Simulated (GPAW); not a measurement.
Runs of GPAW 26.7.0 on Ge. It takes space group P6_3/mmc (No. 194, hexagonal). Conventional cell: a = 3.998 Å, b = 3.998 Å, c = 6.599 Å, α = 90.00°, β = 90.00°, γ = 120.00°. Ge (site symmetry 3m) is surrounded by 4 Ge at 2.45 to 2.47 Å. This isn't the form of Ge at room conditions, which is diamond.

```tsv
task	level	potentials or basis	cell	k mesh	cutoff (eV)	maxiter	optimizer	fmax	max steps	target pressure	gap on the mesh (eV)	pressure (GPa)	largest force (eV/Å)
relaxation of cell and atoms	PBEsol	PAW data sets generated in the run's folder for this functional, pw	relaxed to 10 GPa	7 × 7 × 4	600	150	BFGS	0.02 eV/Å	60	10 GPa	none	10.0	0.01
relaxation of cell and atoms	PBEsol	PAW data sets generated in the run's folder for this functional, pw	relaxed	7 × 7 × 4	600	150	BFGS	0.02 eV/Å	60	-	0.07	0.0	0.02
relaxation of cell and atoms	PBEsol	PAW data sets generated in the run's folder for this functional, pw	relaxed to 5 GPa	7 × 7 × 4	600	150	BFGS	0.02 eV/Å	60	5 GPa	none	5.0	0.01
band structure	PBEsol	PAW data sets generated in the run's folder for this functional, pw	as given	8 × 8 × 4	600	150	-	-	-	-	-	(a)	0.01
single point	LDA	the program's PAW data sets (release 1.2.1) made for this functional, pw	as given	6 × 6 × 4	450	120	-	-	-	-	0.17	-1.6	-
```

Alike in all rows: no spin polarisation; smearing fermi-dirac 0.05 eV.

Question: Fill in the values left out.

Answer: (a) 0.3.

Caveats: the real-space grid changes only in steps as the cell moves (some runs); an odd mesh through Γ misses points on the zone boundary, where band edges often lie (some runs); the cutoff is short for stress and forces, so pressures can be off by a GPa or more (some runs).

A k mesh can miss the band edges, and the runs leave out spin-orbit coupling on Ge.

A gap of «none» marks a metal or a gap under the smearing width.

Wall times with 4 atoms in the input: LDA single point, 12 s on one thread of Arm Neoverse V1; PBEsol cell relaxation (3 runs), 85 s to 1.9 min each on one thread of Arm Neoverse V1; PBEsol band structure, 3.9 min on one thread of Intel Xeon at 2.5 GHz (Skylake/Cascade Lake). The times give a sense of scale, and aren't a controlled comparison. The hosts were shared, so the times are rough.
